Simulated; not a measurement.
The system is AlIr.

```xyz
2
Lattice="2.9946 0.0000 0.0000 0.0000 2.9946 0.0000 0.0000 0.0000 2.9946" Properties=species:S:1:pos:R:3 pbc="T T T"
Ir    1.4973    1.4973    1.4973
Al    0.0000    0.0000    0.0000
```

The cell comes from a database or a generator and needn't be the stable form of this composition.

| Property | Result |
| --- | --- |
| Program | unnamed code |
| Task | single point |
| Functional | PBE |
| Potentials or basis | all-electron LAPW, scalar-relativistic |
| Cutoff | 247 eV (chosen from the basis error) |
| Basis error allowed | 0.001 eV/atom |
| k mesh | 9 × 9 × 9 |
| Occupations | fermi-dirac, width 0.05 eV |
| Spin | no spin polarisation |

On this cell: pressure 4.9 GPa; largest force zero by symmetry; band gap on the k mesh none (metal or under the smearing width).

The same run follows on a disturbed copy (atoms moved at random, drawn with an rms of 0.05 Å):

```
CELL_PARAMETERS angstrom
2.99455 0.00000 0.00000
0.00000 2.99455 0.00000
0.00000 0.00000 2.99455
ATOMIC_POSITIONS crystal
Ir 0.51315 0.50354 0.48606
Al 0.01366 0.99960 0.00045
```

Task: What does the disturbed cell give?

Result: The energy (extrapolated to zero smearing) moves by +3.7 meV/atom; pressure 5.0 GPa; largest force 0.333 eV/Å; band gap on the k mesh none (metal or under the smearing width).

Forces in eV/Å, atoms in the order of the input:
```
Ir   0.012 -0.088  0.320
Al  -0.012  0.088 -0.320
```

Stress tensor (GPa, compression positive):
```
 5.08  0.00  0.01
 0.00  5.08 -0.10
 0.01 -0.10  4.98
```

Of two timed runs behind this (PBE single point; inputs of 2 atoms), the shorter took 9.4 s of wall time and the longer 2.3 min, on one thread of Arm Neoverse V2. Launch command: `dft run input.yaml --threads 1 --pin off --max-ram 3072MiB --backend cpu --events-out ev --progress --plain --runs-dir out`. The hosts were shared with other jobs. The program was a development build.
